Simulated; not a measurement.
**Calculated ¹⁷O NMR of the central transition for Ba₂MgB₆O₁₂**

Cell: a measured structure from the Crystallography Open Database (COD), its atoms then relaxed with PBE in this cell.

Space group R-3:H (No. 148); a = 7.0940, c = 16.7210 Å, γ = 120.00°.

```
site  Wyckoff  site symmetry       x       y       z
  Ba       6c             3.  0.0000  0.0000  0.7898
  Mg       3a            -3.  0.0000  0.0000  0.0000
   B      18f              1  0.8312  0.0557  0.4117
 O10      18f              1  0.9005  0.5705  0.4131
 O16      18f              1  0.7838  0.8369  0.4114
```

One atom of each set is listed; the run and its k-mesh use a cell of 21 atoms with edges of 6.92, 6.92, 6.92 Å.

All values are calculated (DFT, PBE, plane waves and PAW, scalar-relativistic, 420 eV cutoff, Γ-centred 4×4×4 k-points, Fermi–Dirac smearing 0.02 eV), not measured.

¹⁷O has I = 5/2 and Q = -25.58 mb (Pyykkö 2018); at 11.7 T its Larmor frequency is ν₀ = 67.6 MHz. Only the quadrupole interaction is simulated: positions count from each site's isotropic chemical shift, and J coupling is left out, as are shift anisotropy and dipolar coupling, which fast spinning averages.

Simulated pattern of one O site (fast magic-angle spinning, Gaussian broadening 0.1 kHz):

(offset (kHz), height): (-5.562, 0), (-5.318, 4), (-5.074, 8), (-4.830, 9), (-4.586, 9), (-4.342, 9), (-4.098, 19), (-3.854, 32), (-3.610, 36), (-3.366, 42), (-3.122, 58), (-2.878, 100), (-2.634, 71), (-2.390, 65), (-2.146, 65), (-1.902, 69), (-1.658, 87), (-1.415, 88), (-1.171, 64), (-0.927, 55), (-0.683, 49), (-0.439, 45), (-0.195, 15), (0.049, 0)

**Question.** Which |C_Q| and η does the pattern imply?

**Answer.** The pattern spans 5.10 kHz before broadening and its centre of gravity is at -2.20 kHz, which fixes P_Q; the places of the horns and steps fix η. That gives P_Q = 4.98 MHz, |C_Q| = 4.82 MHz and η = 0.44, the values that the calculation gives site O16 (2 B at 1.41 Å, angle 124°; also 1 Ba at 2.89 Å). The other sites have |C_Q| = 3.84 MHz. The sign of C_Q can't be read from the pattern.

At O16 V_zz runs parallel to the line that joins its two neighbours (within 1°).

The relaxation (8 steps) took 1.9 min of wall time (1.9 min of CPU time) and 0.63 GiB at its peak, on 1 thread of Arm Neoverse V2 (aarch64; 8 cores open to the job, memory cap 2.5 GiB, no GPU), a shared host with a load of 0.2 a core.
